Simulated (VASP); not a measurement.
# SnS (Fm-3m) in VASP: further runs

The runs below take SnS through single point, with PBE.

Everything below comes from runs of VASP 6.6.1. Logs are shortened: lines on timing, memory, paths and dates and some standing lists are left out, and cuts for length are marked.

**1. Starting point**

Symmetry: Fm-3m, No. 225, cubic system. The conventional cell has a = 5.800 Å, b = 5.800 Å, c = 5.800 Å, α = 90.00°, β = 90.00°, γ = 90.00°. Sn (site symmetry m-3m) is surrounded by 6 S at 2.90 Å. S (site symmetry m-3m) is surrounded by 6 Sn at 2.90 Å.

Measurements of this composition are mostly on another form, of space group No. 62.

**2. Single point, PBE, spin-orbit coupling, no magnetisation**

INCAR reads:

```
SYSTEM = SnS
PREC = Accurate
ENCUT = 280
EDIFF = 1E-7
ISMEAR = 0
SIGMA = 0.02
LREAL = .False.
LASPH = .True.
NELM = 100
ALGO = Normal
ISIF = 2
LWAVE = .False.
LCHARG = .False.
MAGMOM = 0 0 0 0 0 0
LORBIT = 11
LSORBIT = .True.
GGA_COMPAT = .False.
GGA = PE
NBANDS = 36
```

KPOINTS reads:

```
regular mesh
0
Gamma
  4 4 4
  0 0 0
```

POSCAR reads:

```
SnS
1.0
    0.0000000000      2.9000000000      2.9000000000
    2.9000000000      0.0000000000      2.9000000000
    2.9000000000      2.9000000000      0.0000000000
Sn S
1 1
Direct
    0.5000000000      0.5000000000      0.5000000000
    0.0000000000      0.0000000000      0.0000000000
```

Potentials or basis: VASP PAW PBE potentials, release 64 (Sn_d, S).

Run with:

```
$ cat potpaw_PBE.64/Sn_d/POTCAR potpaw_PBE.64/S/POTCAR > POTCAR
$ mpirun -np 1 vasp_ncl > vasp.out
```

OUTCAR:

```text
SYSTEM = SnS
   PREC = Accurate
   ENCUT = 280
   EDIFF = 1E-7
   ISMEAR = 0
   LREAL = .False.
   LASPH = .True.
   NELM = 100
   ISIF = 2
   LORBIT = 11
   LSORBIT = .True.
   GGA = PE

 Found      8 irreducible k-points:

 Following reciprocal coordinates:
            Coordinates               Weight
  0.000000  0.000000  0.000000      1.000000
  0.250000  0.000000  0.000000      8.000000
  0.500000  0.000000  0.000000      4.000000
  0.250000  0.250000  0.000000      6.000000
  0.500000  0.250000  0.000000     24.000000
 -0.250000  0.250000  0.000000     12.000000
   k-points           NKPTS =      8   k-points in BZ     NKDIM =      8   number of bands    NBANDS=     36
   number of dos      NEDOS =    301   number of ions     NIONS =      2
   total plane-waves  NPLWV =  13824
   dimension x,y,z NGX =    24 NGY =   24 NGZ =   24
   dimension x,y,z NGXF=    48 NGYF=   48 NGZF=   48
   ions per type =               1   1
   NGX,Y,Z   is equivalent  to a cutoff of   9.73,  9.73,  9.73 a.u.
   NGXF,Y,Z  is equivalent  to a cutoff of  19.46, 19.46, 19.46 a.u.
 SYSTEM =  SnS
   PREC   = accura    normal or accurate (medium, high low for compatibility)
   ISTART =      0    job   : 0-new  1-cont  2-samecut
   ICHARG =      2    charge: 1-file 2-atom 10-const
   ISPIN  =      1    spin polarized calculation?
   LNONCOLLINEAR =      T non collinear calculations
   LSORBIT =      T    spin-orbit coupling
   LASPH  =      T    aspherical Exc in radial PAW
   ENCUT  =  280.0 eV  20.58 Ry    4.54 a.u.   5.60  5.60  5.60*2*pi/ulx,y,z
   NELM   =    100;   NELMIN=  2; NELMDL= -5     # of ELM steps
   EDIFF  = 0.1E-06   stopping-criterion for ELM
   LREAL  =      F    real-space projection
   EDIFFG = 0.1E-05   stopping-criterion for IOM
   NSW    =      0    number of steps for IOM
   IBRION =     -1    ionic relax: 0-MD 1-quasi-New 2-CG
   NFREE  =      0    steps in history (QN), initial steepest desc. (CG)
   ISIF   =      2    stress and relaxation
   ISYM   =      2    0-nonsym 1-usesym 2-fastsym
   POTIM  = 0.5000    time-step for ionic-motion
   TEBEG  =    0.0;   TEEND  =   0.0 temperature during run
   PSTRESS=    0.0 pullay stress
   NELECT =      20.0000    total number of electrons
   NUPDOWN=      -1.0000    fix difference up-down
   EMIN   =  10.00;   EMAX   =-10.00  energy-range for DOS
   EFERMI =   0.00;   METHOD = LEGACY
   ISMEAR =     0;   SIGMA  =   0.02  broadening in eV -4-tet -1-fermi 0-gaus
   EFERMI_NEDOS =   21; number of points for ismear=-14 and -15
   IALGO  =     38    algorithm
   IMIX   =      4    mixing-type and parameters
     AMIX     =   0.40;   BMIX     =  1.00
     AMIX_MAG =   1.60;   BMIX_MAG =  1.00
  volume/ion in A,a.u.               =      24.39       164.59
  Fermi-wavevector in a.u.,A,eV,Ry     =   1.216214  2.298312 20.125434  1.479178
  Thomas-Fermi vector in A             =   2.351576
   LORBIT       =     11    0 simple, 1 ext, 2 COOP (PROOUT), +10 PAW based schemes
   GGA     = PE    functional components
   LHFCALC =     F    Hartree Fock is set to
   AEXX    =    0.0000 exact exchange contribution
   IVDW    =     0    specifies the selected vdW correction
   LEPSILON=     F    determine dielectric tensor
   LRPA    =     F    only Hartree local field effects (RPA)
 Gauss-broadening in eV      SIGMA  =   0.02
  energy-cutoff  :      280.00
  volume of cell :       48.78
 maximum number of plane-waves:      1062
 NGX is ok and might be reduce to    24
   NGX = 11   NGY = 11   NGZ = 11

 number of electron      20.0000000 magnetization       0.0000000      0.0000000      0.0000000

 number of electron      19.9999990 magnetization       0.0000000     -0.0000000     -0.0000000

 number of electron      19.9999990 magnetization      -0.0000000      0.0000000      0.0000000

 Free energy of the ion-electron system (eV)
  ---------------------------------------------------
  ext. energy  EPLUGINS =         0.00000000
  ---------------------------------------------------
  free energy    TOTEN  =        -8.85681381 eV

  energy without entropy =       -8.85681381  energy(sigma->0) =       -8.85681381

 E-fermi :   6.7458     XC(G=0):  -9.8504

 val. band max:        6.5523511391   @ k =   0.5000   0.0000   0.0000
 cond. band min:       7.2011294342   @ k =   0.5000   0.0000   0.0000
 fundamental gap:      0.6487782951
 Fermi energy:         6.7458053092

 k-point     1 :       0.0000    0.0000    0.0000
  band No.  band energies     occupation
      1     -15.6486      1.00000
      2     -15.6486      1.00000
      3     -15.6486      1.00000
      4     -15.6486      1.00000
      5     -14.6146      1.00000
      6     -14.6146      1.00000
[... 24 lines left out ...]
     31      12.5830      0.00000
     32      12.5830      0.00000

 k-point     2 :       0.2500    0.0000    0.0000
  band No.  band energies     occupation
      1     -15.6489      1.00000
      2     -15.6489      1.00000
      3     -15.6445      1.00000
      4     -15.6445      1.00000
      5     -14.6158      1.00000
      6     -14.6158      1.00000
[... 24 lines left out ...]
     31      13.9461      0.00000
     32      13.9461      0.00000

 k-point     3 :       0.5000    0.0000    0.0000
  band No.  band energies     occupation
      1     -15.6492      1.00000
      2     -15.6492      1.00000
      3     -15.6404      1.00000
      4     -15.6404      1.00000
      5     -14.6201      1.00000
      6     -14.6201      1.00000
[... 24 lines left out ...]
     31      16.7311      0.00000
     32      16.7311      0.00000

 k-point     4 :       0.2500    0.2500    0.0000
  band No.  band energies     occupation
      1     -15.6473      1.00000
      2     -15.6473      1.00000
      3     -15.6462      1.00000
      4     -15.6462      1.00000
      5     -14.6160      1.00000
      6     -14.6160      1.00000
[... 24 lines left out ...]
     31      16.0405      0.00000
     32      16.0405      0.00000

 k-point     5 :       0.5000    0.2500    0.0000
  band No.  band energies     occupation
      1     -15.6479      1.00000
      2     -15.6479      1.00000
      3     -15.6429      1.00000
      4     -15.6429      1.00000
      5     -14.6198      1.00000
      6     -14.6198      1.00000
[... 24 lines left out ...]
     31      17.3006      0.00000
     32      17.3006      0.00000

 k-point     6 :      -0.2500    0.2500    0.0000
  band No.  band energies     occupation
      1     -15.6480      1.00000
      2     -15.6480      1.00000
      3     -15.6428      1.00000
      4     -15.6428      1.00000
      5     -14.6167      1.00000
      6     -14.6167      1.00000
[... 24 lines left out ...]
     31      16.1760      0.00000
     32      16.1760      0.00000

 [... further k-points ...]

 [bands above 32 left out]

------------------------ aborting loop because EDIFF is reached ----------------------------------------

  FORCE on cell =-STRESS in cart. coord.  units (eV):
  Direction    XX          YY          ZZ          XY          YZ          ZX
  --------------------------------------------------------------------------------------
  -------------------------------------------------------------------------------------
  Total       -0.2060252     -0.2060252     -0.2060252      0.0000000      0.0000000      0.0000000
  in kB       -6.7671679     -6.7671679     -6.7671679      0.0000000      0.0000000      0.0000000
  external PRESSURE =      -6.7671679 kB  Pullay stress =       0.0000000 kB

 VOLUME and BASIS-vectors are now :
 -----------------------------------------------------------------------------
  energy-cutoff  :      280.00
  volume of cell :       48.78
      direct lattice vectors                 reciprocal lattice vectors
     0.000000000  2.900000000  2.900000000    -0.172413793  0.172413793  0.172413793
     2.900000000  0.000000000  2.900000000     0.172413793 -0.172413793  0.172413793
     2.900000000  2.900000000  0.000000000     0.172413793  0.172413793 -0.172413793

 POSITION                                       TOTAL-FORCE (eV/Angst)
 -----------------------------------------------------------------------------------
      2.90000      2.90000      2.90000         0.000000     -0.000000      0.000000
      0.00000      0.00000      0.00000        -0.000000      0.000000     -0.000000
 -----------------------------------------------------------------------------------
    total drift:                               -0.000000     -0.000000     -0.000000

  FREE ENERGIE OF THE ION-ELECTRON SYSTEM (eV)
  ---------------------------------------------------
  free  energy   TOTEN  =        -8.8568138072 eV

  energy  without entropy=       -8.8568138072  energy(sigma->0) =       -8.85681381

 Spin-Orbit-Coupling matrix elements

 Ion:    1  E_soc:     -0.0866594
 l=   1
     0.0000000    -0.0084694    -0.0084694
    -0.0084694     0.0000000    -0.0084694
    -0.0084694    -0.0084694     0.0000000
 l=   2
     0.0000000    -0.0012037     0.0000000    -0.0012037    -0.0047702
    -0.0012037     0.0000000    -0.0035777    -0.0012037    -0.0011926
     0.0000000    -0.0035777     0.0000000    -0.0035777     0.0000000
    -0.0012037    -0.0012037    -0.0035777     0.0000000    -0.0011926
    -0.0047702    -0.0011926     0.0000000    -0.0011926     0.0000000
 l=   3
     0.0000000     0.0000000     0.0000000     0.0000000     0.0000000     0.0000000     0.0000000
     0.0000000     0.0000000     0.0000000     0.0000000     0.0000000     0.0000000     0.0000000
     0.0000000     0.0000000     0.0000000     0.0000000     0.0000000     0.0000000     0.0000000
     0.0000000     0.0000000     0.0000000     0.0000000     0.0000000     0.0000000     0.0000000
     0.0000000     0.0000000     0.0000000     0.0000000     0.0000000     0.0000000     0.0000000
     0.0000000     0.0000000     0.0000000     0.0000000     0.0000000     0.0000000     0.0000000
     0.0000000     0.0000000     0.0000000     0.0000000     0.0000000     0.0000000     0.0000000

 Ion:    2  E_soc:     -0.0022640
 l=   1
     0.0000000    -0.0003773    -0.0003773
    -0.0003773     0.0000000    -0.0003773
    -0.0003773    -0.0003773     0.0000000
 l=   2
     0.0000000     0.0000000     0.0000000     0.0000000     0.0000000
     0.0000000     0.0000000     0.0000000     0.0000000     0.0000000
     0.0000000     0.0000000     0.0000000     0.0000000     0.0000000
     0.0000000     0.0000000     0.0000000     0.0000000     0.0000000
     0.0000000     0.0000000     0.0000000     0.0000000     0.0000000
 l=   3
     0.0000000     0.0000000     0.0000000     0.0000000     0.0000000     0.0000000     0.0000000
     0.0000000     0.0000000     0.0000000     0.0000000     0.0000000     0.0000000     0.0000000
     0.0000000     0.0000000     0.0000000     0.0000000     0.0000000     0.0000000     0.0000000
     0.0000000     0.0000000     0.0000000     0.0000000     0.0000000     0.0000000     0.0000000
     0.0000000     0.0000000     0.0000000     0.0000000     0.0000000     0.0000000     0.0000000
     0.0000000     0.0000000     0.0000000     0.0000000     0.0000000     0.0000000     0.0000000
     0.0000000     0.0000000     0.0000000     0.0000000     0.0000000     0.0000000     0.0000000

 total charge

# of ion       s       p       d       tot
------------------------------------------
    1        1.376   0.659   9.989  12.024
    2        1.375   2.290   0.000   3.665
--------------------------------------------------
tot          2.751   2.949   9.989  15.689

 magnetization (x)

# of ion       s       p       d       tot
------------------------------------------
    1        0.000   0.000   0.000   0.000
    2        0.000   0.000   0.000   0.000
--------------------------------------------------
tot          0.000   0.000   0.000   0.000

 magnetization (y)

# of ion       s       p       d       tot
------------------------------------------
    1        0.000  -0.000   0.000   0.000
    2       -0.000   0.000   0.000  -0.000
--------------------------------------------------
tot          0.000  -0.000   0.000   0.000

 magnetization (z)

# of ion       s       p       d       tot
------------------------------------------
    1        0.000   0.000   0.000   0.000
    2       -0.000  -0.000   0.000  -0.000
--------------------------------------------------
tot          0.000   0.000   0.000   0.000
```

Wall time 12 s (1 thread of AMD EPYC 9R45 (Zen 5), shared host); peak memory 0.16 GiB.

These settings aren't checked as converged: the numbers below hold their error.

What came out:

| Property | Result |
| --- | --- |
| Free energy | -8.8568 eV |
| Valence electrons inside the program's atomic spheres | Sn 12.02; S 3.67 |

Caveat: the k mesh is coarse (spacing up to 0.47 Å⁻¹), so the values aren't converged; the cutoff is under 1.25 times the usual one of these potentials, so pressure, stress and relaxed cells hold a basis-set (Pulay) error.

**3. Single point, PBE, spin-orbit coupling, no magnetisation**

INCAR: that of step 2 with these lines changed.

```diff
@@ -2,3 +2,3 @@
 PREC = Accurate
-ENCUT = 280
+ENCUT = 340
 EDIFF = 1E-7
```

KPOINTS is that of step 2.

POSCAR is that of step 2.

Potentials or basis: VASP PAW PBE potentials, release 64 (Sn_d, S).

Run with:

```
$ cat potpaw_PBE.64/Sn_d/POTCAR potpaw_PBE.64/S/POTCAR > POTCAR
$ mpirun -np 1 vasp_ncl > vasp.out
```

It took 18 s on 1 thread of AMD EPYC 9R45 (Zen 5), shared host; peak memory 0.21 GiB.

The run converged, but some of its settings lie outside the range that counts as converged, so its numbers aren't taken as properties of the crystal.

What came out:

```yaml
Free_energy: -8.8603 eV
Pressure: -0.6 GPa
Valence_electrons_inside_the_program's_atomic_spheres: Sn 12.03; S 3.65
```

Caveat: the k mesh is coarse (spacing up to 0.47 Å⁻¹), so the values aren't converged.

**4. The reference run**

An earlier run on the cell as given: functional PBEsol; potentials or basis VASP PAW PBE potentials, release 64 (Sn_d, S); cutoff 520 eV; k mesh 8 × 8 × 8; occupations fermi-dirac, width 0.05 eV; no spin polarisation.

- Pressure: -1.8 GPa
- Band gap on the k mesh: 0.67 eV, indirect (least direct gap 0.72 eV)
